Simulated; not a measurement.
## NiS: input and output of an SCF run

We look at NiS: an experimental structure (space group R3m), with 6 atoms per cell. Source: COD entry 9004078; the sample's temperature and pressure aren't taken into account, and it need not be the stable phase.

Method: DFT, r2SCAN, PAW, plane waves, scalar-relativistic.

The input:

```yaml
crystal:
  lattice:
    - [4.80354942, 2.77333055, 1.0478]
    - [-4.80354942, 2.77333055, 1.0478]
    - [0.0, -5.54666111, 1.0478]
  atoms:
    - { symbol: Ni, position: [0.38771, 0.65096, 0.38771], spin: 2.0 }
    - { symbol: Ni, position: [0.38771, 0.38771, 0.65096], spin: 2.0 }
    - { symbol: Ni, position: [0.65096, 0.38771, 0.38771], spin: 2.0 }
    - { symbol: S, position: [0.11224, 0.77552, 0.11224] }
    - { symbol: S, position: [0.11224, 0.11224, 0.77552] }
    - { symbol: S, position: [0.77552, 0.11224, 0.11224] }
magnetization:
  spin_polarized: true
hamiltonian:
  xc: r2scan
  pseudopotentials: { kind: paw }
basis:
  ecutwfc: 500
kpoints:
  mp_grid: { grid: [5, 5, 5] }
scf:
  occupations: { method: fermi_dirac, width: 0.05 }
  lower_state_search: "off"
  algorithm: density_mixing
  max_iter: 60
  mixing: { algorithm: broyden, ndim: 8, beta: 0.7, preconditioner: none }
output:
  forces: true
  stress: true
```

Command:
```sh
dft run input.yaml --threads 2 --pin off --max-ram 5120MiB --backend cpu --events-out ev --progress --plain --runs-dir out
```

Output (shortened):

```
Pseudopotentials: kind: paw
Pseudopotential: Ni, paw, valence charge 18, recommended cutoff 500 eV (meta_gga), Ni.paw
Pseudopotential: S, paw, valence charge 6, recommended cutoff 500 eV (meta_gga), S.paw
Functional definition: r2SCAN
Crystal: 6 atoms, lattice volume = 83.752 Å³
Basis set: ecut = 500 eV, 2145 PW (Γ), exchange–correlation on 180×180×180 points (64 copies of the dense FFT grid, shifted against one another)
Bands: 47, of which v1, the nominal top of the filled ones, is band 36 counted from 1 (35 counted from 0)
Symmetry: 6 space group operations
Space group: R3m (ITA 160), of the structure as read, at distance tolerance 4.4e-5 Å
Magnetic group: BNS 160.65 (UNI 1295), of the structure as read, at distance tolerance 4.4e-5 Å
k-points: 19 of 125 (time reversal used)
Non-local potential: Ni, projectors of the file, l = 0: 3, l = 1: 2, l = 2: 3, l = 3: 1
Non-local potential: S, projectors of the file, l = 0: 2, l = 1: 2, l = 2: 2
PAW frozen core: Ni, regenerated for the run's functional (the file was generated under x = pbe(κ = 0.804, μ = 0.2195149727645171), c = pbe(β = 0.06672455060314922))
PAW frozen core: S, regenerated for the run's functional (the file was generated under x = pbe(κ = 0.804, μ = 0.2195149727645171), c = pbe(β = 0.06672455060314922))
Initial density: superposition of atomic densities (chi_scale 0.1, normalization cell)
Starting moments: Σ|m| = 6 μB on 3 of 6 sites
Initial wavefunctions: pseudopotential atomic-orbital guess
Functional: x = r2scan, c = r2scan; τ floored in thin density (d = 2e-4 eV/Å³)
SCF iter   1: F=-20247.466687 eV  HF=-20254.996287 eV  |F-HF|=7.53e0  |Δ(HF+E_count)|=         —  Δρ=1.69e-1 (↑5.11e-2 ↓1.69e-1)  dr2=1.14e1  dr2_τ=1.16e-1  dr2_m=8.77e0  M=2.160 μB ∫|m|=2.335 μB  β_m=0.70  ethr=3.10e-3  ⟨swp⟩=6.4  Hψ=7383  notcnv=0  defer=13
SCF iter   2: F=-20132.353387 eV  HF=-20275.743201 eV  |F-HF|=1.43e2  |Δ(HF+E_count)|=    2.07e1  Δρ=2.46e-1 (↑2.24e-1 ↓2.46e-1)  dr2=1.47e2  dr2_τ=3.62e-1  dr2_m=2.11e-1  M=5.997 μB ∫|m|=6.548 μB  β_m=0.70  ethr=3.10e-3  ⟨swp⟩=4.0  Hψ=4980  notcnv=0  defer=107  κ⁻¹=1.0e0(r=1)
SCF iter   3: F=-20255.255565 eV  HF=-20254.136129 eV  |F-HF|=1.12e0  |Δ(HF+E_count)|=    2.16e1  Δρ=8.79e-2 (↑7.08e-2 ↓8.79e-2)  dr2=2.61e-1  dr2_τ=2.36e-1  dr2_m=4.70e0  M=3.412 μB ∫|m|=3.784 μB  β_m=1.63  ethr=3.10e-3  ⟨swp⟩=4.0  Hψ=5086  notcnv=0  defer=115
Mixer restart at iter 3: flushing history
spin-set hold released at iteration 3 (the charge has settled, or the pull on large starting moments outlasts its swing): the magnetisation degrees of freedom join the quasi-Newton model from the next iteration; the mixer history was flushed
SCF iter   4: F=-20255.207255 eV  HF=-20251.847562 eV  |F-HF|=3.36e0  |Δ(HF+E_count)|=    2.29e0  Δρ=4.63e-2 (↑2.65e-2 ↓4.63e-2)  dr2=2.51e-1  dr2_τ=5.37e-3  dr2_m=9.66e-1  M=3.060 μB ∫|m|=3.521 μB  β_m=2.80  ethr=3.62e-4  ⟨swp⟩=3.1  Hψ=4183  notcnv=0  defer=119  κ⁻¹=1.0e0(r=1)
SCF iter   5: F=-20254.244781 eV  HF=-20255.521811 eV  |F-HF|=1.28e0  |Δ(HF+E_count)|=    3.67e0  Δρ=4.87e-2 (↑9.00e-3 ↓4.87e-2)  dr2=1.76e0  dr2_τ=5.97e-3  dr2_m=4.31e-1  M=2.457 μB ∫|m|=2.832 μB  β_m=2.80  ethr=3.49e-4  ⟨swp⟩=3.1  Hψ=4186  notcnv=0  defer=112  κ⁻¹=1.0e-1(r=2)
SCF iter   6: F=-20255.606077 eV  HF=-20255.427590 eV  |F-HF|=1.78e-1  |Δ(HF+E_count)|=   9.42e-2  Δρ=2.07e-2 (↑1.22e-2 ↓2.07e-2)  dr2=6.18e-2  dr2_τ=8.57e-4  dr2_m=2.01e-1  M=2.610 μB ∫|m|=2.929 μB  β_m=2.80  ethr=3.49e-4  ⟨swp⟩=3.1  Hψ=3218  notcnv=0  defer=111  κ⁻¹=1.6e-3(r=3)
SCF iter   7: F=-20255.658827 eV  HF=-20255.571340 eV  |F-HF|=8.75e-2  |Δ(HF+E_count)|=   1.44e-1  Δρ=1.84e-2 (↑9.05e-3 ↓1.84e-2)  dr2=6.64e-2  dr2_τ=3.88e-4  dr2_m=1.42e-1  M=2.266 μB ∫|m|=2.526 μB  β_m=2.80  ethr=8.58e-5  ⟨swp⟩=2.0  Hψ=3917  notcnv=0  defer=111  κ⁻¹=4.7e-4(r=4)
SCF iter   8: F=-20255.700512 eV  HF=-20255.621598 eV  |F-HF|=7.89e-2  |Δ(HF+E_count)|=   5.03e-2  Δρ=1.72e-2 (↑8.79e-3 ↓1.72e-2)  dr2=5.64e-2  dr2_τ=7.71e-4  dr2_m=1.27e-1  M=2.038 μB ∫|m|=2.309 μB  β_m=2.80  ethr=8.58e-5  ⟨swp⟩=1.9  Hψ=2577  notcnv=0  defer=111  κ⁻¹=7.1e-5(r=5)
[... 15 iterations left out ...]
SCF iter  24: F=-20256.034215 eV  HF=-20256.030079 eV  |F-HF|=4.14e-3  |Δ(HF+E_count)|=   2.04e-3  Δρ=7.77e-3 (↑7.77e-3 ↓5.62e-3)  dr2=5.64e-3  dr2_τ=2.35e-4  dr2_m=3.34e-2  M=0.281 μB ∫|m|=0.385 μB  β_m=2.80  ethr=2.35e-6  ⟨swp⟩=1.9  Hψ=2326  notcnv=0  defer=92  κ⁻¹=2.3e-5(r=8)
SCF iter  25: F=-20256.038900 eV  HF=-20256.032528 eV  |F-HF|=6.37e-3  |Δ(HF+E_count)|=   2.45e-3  Δρ=5.50e-3 (↑4.47e-3 ↓5.50e-3)  dr2=1.33e-3  dr2_τ=9.96e-5  dr2_m=1.88e-2  M=0.254 μB ∫|m|=0.350 μB  β_m=2.80  ethr=2.35e-6  ⟨swp⟩=2.0  Hψ=3302  notcnv=0  defer=92  κ⁻¹=2.1e-5(r=8)
SCF iter  26: F=-20256.045688 eV  HF=-20256.043546 eV  |F-HF|=2.14e-3  |Δ(HF+E_count)|=   1.10e-2  Δρ=2.86e-3 (↑2.32e-3 ↓2.86e-3)  dr2=4.98e-4  dr2_τ=3.32e-5  dr2_m=5.04e-3  M=0.158 μB ∫|m|=0.208 μB  β_m=2.80  ethr=1.84e-6  ⟨swp⟩=2.1  Hψ=3556  notcnv=0  defer=92  κ⁻¹=1.0e-4(r=8)
SCF iter  27: F=-20256.048743 eV  HF=-20256.048462 eV  |F-HF|=2.82e-4  |Δ(HF+E_count)|=   4.92e-3  Δρ=9.61e-4 (↑9.61e-4 ↓5.45e-4)  dr2=1.71e-4  dr2_τ=3.53e-6  dr2_m=4.16e-4  M=0.052 μB ∫|m|=0.063 μB  β_m=2.80  ethr=6.91e-7  ⟨swp⟩=2.5  Hψ=3570  notcnv=0  defer=92  κ⁻¹=9.3e-4(r=8)
SCF iter  28: F=-20256.049025 eV  HF=-20256.048891 eV  |F-HF|=1.33e-4  |Δ(HF+E_count)|=   4.30e-4  Δρ=4.74e-4 (↑4.74e-4 ↓4.59e-4)  dr2=1.35e-6  dr2_τ=8.88e-7  dr2_m=1.66e-4  M=0.034 μB ∫|m|=0.045 μB  β_m=2.80  ethr=2.37e-7  ⟨swp⟩=2.1  Hψ=3213  notcnv=0  defer=92  κ⁻¹=7.8e-4(r=8)
SCF iter  29: F=-20256.049173 eV  HF=-20256.049124 eV  |F-HF|=4.93e-5  |Δ(HF+E_count)|=   2.32e-4  Δρ=2.21e-4 (↑2.21e-4 ↓1.86e-4)  dr2=1.05e-6  dr2_τ=2.66e-7  dr2_m=3.17e-5  M=0.015 μB ∫|m|=0.018 μB  β_m=2.80  ethr=1.87e-9  ⟨swp⟩=3.0  Hψ=4458  notcnv=0  defer=92  κ⁻¹=3.1e-4(r=8)
SCF iter  30: F=-20256.049194 eV  HF=-20256.049177 eV  |F-HF|=1.71e-5  |Δ(HF+E_count)|=   5.32e-5  Δρ=1.22e-4 (↑1.22e-4 ↓8.99e-5)  dr2=6.27e-7  dr2_τ=4.47e-8  dr2_m=8.60e-6  M=0.007 μB ∫|m|=0.009 μB  β_m=2.80  ethr=1.46e-9  ⟨swp⟩=3.0  Hψ=4275  notcnv=0  defer=92  κ⁻¹=1.5e-4(r=8)
SCF iter  31: F=-20256.049204 eV  HF=-20256.049201 eV  |F-HF|=2.58e-6  |Δ(HF+E_count)|=   2.43e-5  Δρ=2.96e-5 (↑2.96e-5 ↓1.99e-5)  dr2=1.25e-7  dr2_τ=9.44e-9  dr2_m=4.50e-7  M=-0.001 μB ∫|m|=0.001 μB  β_m=2.80  ethr=8.71e-10  ⟨swp⟩=3.0  Hψ=4428  notcnv=0  defer=92  κ⁻¹=4.0e-5(r=8)
SCF iter  32: F=-20256.049204 eV  HF=-20256.049203 eV  |F-HF|=9.27e-7  |Δ(HF+E_count)|=   2.07e-6  Δρ=1.11e-5 (↑1.00e-5 ↓1.11e-5)  dr2=2.42e-9  dr2_τ=1.67e-9  dr2_m=8.49e-8  M=-0.000 μB ∫|m|=0.001 μB  β_m=2.80  ethr=1.39e-10  ⟨swp⟩=5.0  Hψ=6317  notcnv=0  κ⁻¹=8.9e-6(r=8)
SCF iter  33: F=-20256.049205 eV  HF=-20256.049204 eV  |F-HF|=2.12e-7  |Δ(HF+E_count)|=   9.06e-7  Δρ=8.02e-6 (↑5.91e-6 ↓8.02e-6)  dr2=3.04e-9  dr2_τ=4.62e-10  dr2_m=3.66e-8  M=-0.000 μB ∫|m|=0.001 μB  β_m=2.80  ethr=3.35e-12  ⟨swp⟩=4.9  Hψ=6119  notcnv=0  κ⁻¹=2.3e-6(r=8)
iter 34 did not close the SCF: its close was put off for a magnetic moment that had not settled (scf_convergence_deferred on its scf_iter line)
SCF iter  34: F=-20256.049205 eV  HF=-20256.049205 eV  |F-HF|=5.54e-8  |Δ(HF+E_count)|=   2.15e-7  Δρ=4.05e-6 (↑4.05e-6 ↓3.79e-6)  dr2=4.77e-10  dr2_τ=2.88e-10  dr2_m=1.16e-8  M=-0.000 μB ∫|m|=0.000 μB  β_m=2.80  ethr=3.35e-12  ⟨swp⟩=4.0  Hψ=6026  notcnv=0  κ⁻¹=3.0e-6(r=8)
iter 35 did not close the SCF: its close was put off for a magnetic moment that had not settled (scf_convergence_deferred on its scf_iter line)
SCF iter  35: F=-20256.049205 eV  HF=-20256.049205 eV  |F-HF|=6.34e-9  |Δ(HF+E_count)|=   5.76e-8  Δρ=1.57e-6 (↑1.57e-6 ↓1.16e-6)  dr2=1.76e-9  dr2_τ=3.49e-11  dr2_m=9.26e-10  M=-0.000 μB ∫|m|=0.000 μB  β_m=2.80  ethr=1.00e-12  ⟨swp⟩=1.0  Hψ=6386  notcnv=0  κ⁻¹=1.8e-5(r=8)
iter 36 did not close the SCF: its close was put off for a magnetic moment that had not settled (scf_convergence_deferred on its scf_iter line)
SCF iter  36: F=-20256.049205 eV  HF=-20256.049205 eV  |F-HF|=2.08e-9  |Δ(HF+E_count)|=   7.00e-9  Δρ=5.85e-7 (↑5.85e-7 ↓4.64e-7)  dr2=1.03e-10  dr2_τ=1.13e-11  dr2_m=1.74e-10  M=0.000 μB ∫|m|=0.000 μB  β_m=2.80  ethr=1.00e-12  ⟨swp⟩=2.0  Hψ=5131  notcnv=0  κ⁻¹=8.8e-6(r=8)
SCF iter  37: F=-20256.049205 eV  HF=-20256.049205 eV  |F-HF|=7.49e-10  |Δ(HF+E_count)|=   1.70e-9  Δρ=2.98e-7 (↑2.81e-7 ↓2.98e-7)  dr2=8.31e-12  dr2_τ=2.06e-12  dr2_m=6.13e-11  M=0.000 μB ∫|m|=0.000 μB  ethr=1.00e-12  ⟨swp⟩=2.0  Hψ=5092  notcnv=0
WARN: the starting moments were not kept: the SCF closed with an absolute magnetisation of 1.7e-5 μB, where they sum to 6 μB in size (3 sites). That is at most 0.1 of that sum. Measured as dr2_m measures the in/out step, that magnetisation stands 9.8e-11 eV from none, at or under the dr2_threshold of 1.0e-7 eV: it is no larger than a step whose dr2_m would equal this threshold. The system may hold no moment; this SCF shows only that its start led to no more than that. [...]
SCF 1 converged in 37 iterations: F = -20256.049205 eV  dr2 = 8.31e-12
  greatest PAW one-centre occupation: 1.001 electrons in one spin orbital (limit 2), on the Ni atom at site 2 (counted from 0), in its partial waves of l = 1
this state was not tested for a lower state beside it, because the mixer in use, unlike msr1, does not test its closes by its own steps (another_mixer; see scf.mixing.algorithm and scf.lower_state_search)
SCF converged after 37 iterations
Magnetization: 0.0000 μB (36.0000 up, 36.0000 down)
Absolute magnetization: 0.0000 μB (∫|ρ↑−ρ↓|, with the PAW one-centre terms)
Spin contamination: 0.0000 ħ² per cell (⟨S²⟩ above its minimum at these occupations)
Per-site moments (μB) at R_I (Å): [(2.9441e-6, 0.9336), (2.9441e-6, 0.9336), (2.9441e-6, 0.9336), (-4.6530e-7, 0.9336), (-4.6530e-7, 0.9336), (-4.6530e-7, 0.9336)]
Free energy (F): -20256.049205 eV
Harris-Foulkes:  -20256.049205 eV  (|F-HF|=7.49e-10)
Internal energy: -20256.029047 eV  (E = F + TS)
E sigma→0 (E₀):  -20256.039126 eV
Entropy (-TS):   -0.020157 eV (-3.360 meV/atom)
Fermi energy:    12.189209 eV
--- Per-component energies (eV) ---
  E_band       = -1180.757645
  E_kinetic    = 1169.042025
  E_local      = -14235.136543  (includes V_loc(G=0)·N_el)
  E_nonlocal   = 2017.055582
  E_hartree    = 6087.398504
  E_xc         = -510.703498
  E_vxc        = -632.214362  (∫ρ·V_xc dr)
  E_paw        = -6769.744085  (= ΣΔE_a)
  E_vpaw       = -1712.673557  (= ΣTr[D̂ρ^β])
  E_aug_tail   = 0.000693  (compensation charges beyond the density's cutoff)
  E_vtau       = 38.371120  (kinetic-family band-sum trace: ∫τ·v_τ [+ j·A + Jᵃ·Aᵃ] dr)
  E_ewald      = -8012.712219
  E_core_change = -1.229506  (= ΣΔE_core)
  E_smearing   = -0.020157  (= −TS)
  E_closure    = -0.000000  (closes the sum)
  Σ components = -20256.049205   (vs F -20256.049205, Δ=0.00e0)
--- Forces (eV/Å), atoms counted from 1 ---
  atom   1  Ni     0.14458050    -0.08347359    -0.01822153
  atom   2  Ni     0.00000000     0.16694719    -0.01822153
  atom   3  Ni    -0.14458050    -0.08347359    -0.01822153
  atom   4  S     -0.15168783     0.08757701     0.01822078
  atom   5  S      0.00000000    -0.17515402     0.01822077
  atom   6  S      0.15168783     0.08757701     0.01822078
  max |Σ_I F_I| component: 2.26e-6 eV/Å
--- Stress (GPa, compression-positive) ---
       -3.817793       0.000000       0.000000
        0.000000      -3.817793      -0.000000
        0.000000      -0.000000      -3.157278
  P = ⅓ Tr σ = -3.5976 GPa (-35.976 kbar)
```

r2SCAN tends to overstate moments and magnetic energies in itinerant metals. Only one magnetic start was run, with no search, so the state need not be the lowest. The program warns that the starting moments weren't kept.

The run took 64 s on 2 threads of Arm Neoverse V2, with other jobs on the host, peak memory 0.79 GiB.
